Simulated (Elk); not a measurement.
An Elk run on MoPt with settings drawn from a wide range, so not all are converged; totals and levels move with the basis, and no second program has checked them. These are results of DFT, PBEsol, all-electron APW+lo, Dirac cores, scalar-relativistic bands in Elk 11.2.3 with local patches, not measurements. Elk's input is in atomic units.

Command: `OMP_NUM_THREADS=1 elk` The run took 2.2 min on 1 thread of Arm Neoverse V1, with other jobs on the host, peak memory 0.12 GiB.

```
tasks
  0
  110
  115
  10

xctype
  22

rgkmax
  6.5

gmaxvr
  12

lmaxapw
  12

lmaxo
  8

lmaxi
  3

nrmtscf
  2

nempty
  12

epspot
  1e-07

epsengy
  1e-05

maxscl
  60

swidth
  0.0005

stype
  3

lradstp
  4

mixtype
  3

hmaxvr
  6

tforce
  .false.

sppath
  './'

avec
  5.29602943411 0.00000000000 0.00000000000
  -2.64801471707 4.58649602912 0.00000000000
  0.00000000000 0.00000000000 8.49753891687

atoms
  2
  'Mo.in'
  1
  0.666666666667 0.333333333333 0.000000000000   0.000 0.000 0.000
  'Pt.in'
  1
  0.333333333333 0.666666666667 0.500000000000   0.000 0.000 0.000

ngridk
  13 13 7

wplot
  120 100 1
  -0.55 0.3
```

Muffin-tin radii in the species files: Mo 2.17, Pt 2.34 bohr.

The cell is the one relaxed in the Materials Project (mp-1221433), not relaxed further here; entries there can be hypothetical. The listed cell was then made from it by scaling, straining or moving an atom.

Spin–orbit coupling is left out, though it moves levels of the heavy atoms by tenths of an eV or more.

Problem. What does the run give?

Solution. It converged; total energy -22488.9618 Ha, charge error 0.0021 e; sphere charges Mo1 39.06, Pt2 75.92 e; gap none; Mo1 core levels 1s 19797.9, 2s 2793.5, 2p1/2 2570.1, 2p3/2 2463.6, 3s 472.8, 3p1/2 387.9, 3p3/2 370.3, 3d3/2 220.0, 3d5/2 216.7 eV below the Fermi level; 19 SCF iterations.
